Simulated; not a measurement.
One structure, 3 elements: SiS2, GeS2, SnS2

Plane-wave DFT with scalar-relativistic PAW potentials, cutoff 420 eV, Γ-centred meshes chosen by cell and gap, Gaussian smearing with energies taken to zero width. Every cell was relaxed (cell and atoms) in a run of its own, within the symmetry of its start. Functional: PBEsol.

All members share space group I-42d and the same sites; only the element on one set of sites changes (Si, Ge, Sn). Members needn't be the stable form of their composition. Energies over the elements, where given, are against the elements' standard states in the same functional (H₂, N₂, O₂ and halogens uncorrected, Hg as a solid). The first member:

Space group I-42d (No. 122). a = 5.500 Å, b = 5.500 Å, c = 8.608 Å, α = 90.00°, β = 90.00°, γ = 90.00°
```csv
atom,site,symmetry,x,y,z
Si,4a,-4..,0.0000,0.0000,0.0000
S,8d,.2.,0.2253,0.2500,0.1250
```

| compound | V (Å³/atom) | a (Å) | c (Å) | gap on mesh (eV) | energy over elements (eV/atom) |
| --- | --- | --- | --- | --- | --- |
| SiS2 | 21.70 | 5.500 | 8.608 | 2.90 | -0.655 |
| SnS2 | 27.74 | 5.784 | 9.952 | 1.74 | -0.301 |

**Question.** Predict the member with Ge.

**Answer.** V (Å³/atom) 23.46, a (Å) 5.588, c (Å) 9.018, gap on mesh (eV) 2.36, energy over elements (eV/atom) -0.329. Interpolating linearly in period between Si and Sn would give 24.72 Å³/atom (5.4 % too large) and a gap of 2.32 eV, with -0.478 eV/atom over the elements. Over the whole series the volume grows at each step down the group; the gap narrows; binding against the elements weakens.

Cost: 7 timed runs behind this (inputs of 2 to 32 atoms) took 0.85 s to 3.4 min of wall time each (median 8.1 s), on 1 to 8 threads of various Arm Neoverse and Intel Xeon processors (where recorded). Launch command of the longest: `dft run input.yaml --threads 1 --pin off --max-ram 2560MiB --backend cpu --events-out ev --progress --plain --runs-dir out`. Some hosts were shared, and the program was a development build.
